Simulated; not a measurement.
ZrGeSe:

```
CELL_PARAMETERS angstrom
3.69000 0.00000 0.00000
0.00000 3.69000 0.00000
0.00000 0.00000 8.24000
ATOMIC_POSITIONS crystal
Zr 0.50000 0.00000 0.73200
Zr 0.00000 0.50000 0.26800
Se 0.50000 0.00000 0.38200
Se 0.00000 0.50000 0.61800
Ge 0.50000 0.50000 0.00000
Ge 0.00000 0.00000 0.00000
```

* Program: an electronic-structure code
* Task: relaxation of cell and atoms
* Functional: r2SCAN
* Dispersion: D3(BJ)-ATM
* Potentials or basis: built-in PAW
* Cutoff: 500 eV (not typed: the program's choice for these potentials)
* k mesh: 7 × 7 × 4
* Occupations: fermi-dirac, width 0.05 eV
* Spin: no spin polarisation

At the start: volume 18.70 Å³/atom.

Q: How do energy, volume and symmetry change on relaxing?

A: It ends after 7 steps and the volume is 19.05 Å³/atom (+1.9 %); space group P4/nmm (No. 129, to 0.05 Å).

Step by step:
| step | energy change (eV) | largest force (eV/Å) | volume (Å³) |
| --- | --- | --- | --- |
| 1 | 0.0000 | 0.5585 | 112.20 |
| 2 | -0.0370 | 0.1122 | 114.88 |
| 3 | -0.0385 | 0.1028 | 114.48 |
| 4 | -0.0401 | 0.0149 | 114.33 |
| 5 | -0.0403 | 0.0020 | 114.26 |
| 6 | -0.0403 | 0.0004 | 114.30 |
| 7 | -0.0410 | 0.0003 | 114.30 |

Final structure:
```
Zr Se Ge
1.0
     3.71119    0.00000    0.00000
     0.00000    3.71119    0.00000
     0.00000    0.00000    8.29874
Zr Se Ge
2 2 2
Direct
  0.50000 0.00000 0.73758
  0.00000 0.50000 0.26242
  0.50000 0.00000 0.37832
  0.00000 0.50000 0.62168
  0.50000 0.50000 0.00000
  0.00000 0.00000 0.00000
```

Caveat: the plane-wave basis is chosen anew once the cell has moved, so the energies of steps on either side of that aren't comparable; pairwise dispersion overbinds metals, which lowers pressure and volume; the PAW data sets come from PBE, with cores solved anew for the run's functional, which leaves a small shift of forces and pressure.

Run time: the run behind this (6 atoms in its input) took 2.3 min of wall time on 2 threads of Arm Neoverse V1, with a peak memory of 0.77 GiB. Launch command: `dft run input.yaml --threads 2 --pin off --max-ram 5632MiB --backend cpu --events-out ev --progress --plain --runs-dir out`. The host was shared with other jobs. The program was a development build.
